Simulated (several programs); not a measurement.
What each method gives for Na₂Te (Fm-3m)

A 3-atom cell of Na₂Te started from a crystallographic database, relaxed with r2SCAN in the unnamed code, was computed with several methods. It is cubic, Fm-3m (No. 225); a = 7.278 Å in the conventional setting, 32.13 Å³ an atom. Na has 4 Te at 3.15 Å; Te has 8 Na at 3.15 Å. Calculated for a static, non-magnetic cell.

```
Na Te
1.0
     0.00000    3.63908    3.63908
     3.63908    0.00000    3.63908
     3.63908    3.63908    0.00000
Na Te
2 1
Direct
  0.25000 0.25000 0.25000
  0.75000 0.75000 0.75000
  0.00000 0.00000 0.00000
```

Gaps and times are for a single point on this cell; volume and bulk modulus come from each method's own relaxation or energy curve at fixed shape. Times are rough, from shared hosts (Arm Neoverse V1; Arm Neoverse V2; Intel Xeon Platinum 8488C). A dagger marks a closed or tiny gap in a crystal that DFT finds insulating: a failure of the method or a wrong SCF state. PM6 (MOPAC), PM7 (MOPAC), GFN1-xTB (tblite), GFN2-xTB (tblite) treat a cluster of cells at its zone centre, which samples few k points: where these miss a band edge, the gap comes out too large for that reason alone. Gaps from k meshes are read at a limited set of points (mesh, symmetry points, PBE's band edges), so each method's own least gap may be somewhat smaller. xTB and the PM methods were fitted mostly to molecules, and can miss a solid's gap by electronvolts. Minimal bases can be far off for gaps. Times of the plane-wave ladder aren't listed, since it ran on unlike processors and cards. GLLB-SC's gap includes the derivative discontinuity. G0W0 is at finite bands, cutoff and mesh. d marks a direct gap, i an indirect one (no mark: not told apart), a dash a value that wasn't computed or didn't pass its checks.

```
                               method              kind  gap (eV)  own volume (Å³/atom)  bulk modulus (GPa)  atoms computed  processor time
                               PBEsol         semilocal         –                 31.68                   –               3               –
 light PBE (260 eV and a coarse mesh)  light plane-wave    2.00 d                     –                   –               3          0.64 s
                          PM7 (MOPAC)    semi-empirical     10.92                     –                   –         cluster               –
                                  PBE         semilocal    2.09 d                 32.84                  19               3               –
                          PM6 (MOPAC)    semi-empirical      6.22                     –                   –         cluster               –
                                  LDA         semilocal    1.87 d                 29.97                   –               3               –
                    GFN1-xTB (tblite)     tight binding      2.38                 29.48                  28         cluster               –
                    GFN2-xTB (tblite)     tight binding     0.00†                     –                   –         cluster               –
                               r2SCAN         semilocal    2.67 d                 32.13                  21               3               –
                       PBE/SZV (CP2K)       small basis    1.40 d                     –                   –               3               –
                       GLLB-SC (GPAW)   model potential      4.51                     –                   –               3               –
                      PBE/DZVP (CP2K)       small basis    1.95 d                     –                   –               3               –
               PBE/single zeta (GPAW)       small basis    1.96 d                     –                   –               3               –
G0W0@r2SCAN (260 eV screening cutoff)         many-body      3.85                     –                   –               3               –
                              PBE+SOC         semilocal    1.85 d                     –                   –               3               –
 G0W0@HSE06 (180 eV screening cutoff)         many-body      3.93                     –                   –               3               –
  G0W0@PBE0 (180 eV screening cutoff)         many-body      4.17                     –                   –               3               –
                                 PBE0            hybrid    3.53 d                     –                   –               3               –
                                HSE06            hybrid    2.89 d                 32.22                   –               3               –
                         Hartree-Fock    exact exchange    8.29 d                     –                   –               3               –
                              r2SCANh            hybrid    3.13 d                     –                   –               3               –
                             DDH-PBE0            hybrid    3.42 d                     –                   –               3               –
   G0W0@LDA (140 eV screening cutoff)         many-body      3.29                     –                   –               3               –
                            HSE06+SOC            hybrid    2.62 d                     –                   –               3               –
   G0W0@PBE (220 eV screening cutoff)         many-body      3.47                     –                   –               3               –
```

Against HSE06 (2.89 eV) and with closed or daggered gaps left aside, the nearest gap at the points sampled is that of r2SCAN (-0.22 eV) and the farthest that of PM7 (MOPAC) (+8.03 eV). HSE06 is only a yardstick of convenience, and nearness to it can be luck.

Volumes against r2SCAN's: PBEsol -1.4 %, PBE +2.2 %, LDA -6.7 %, GFN1-xTB (tblite) -8.3 %, HSE06 +0.3 %.

Only the rows marked +SOC include spin-orbit coupling.
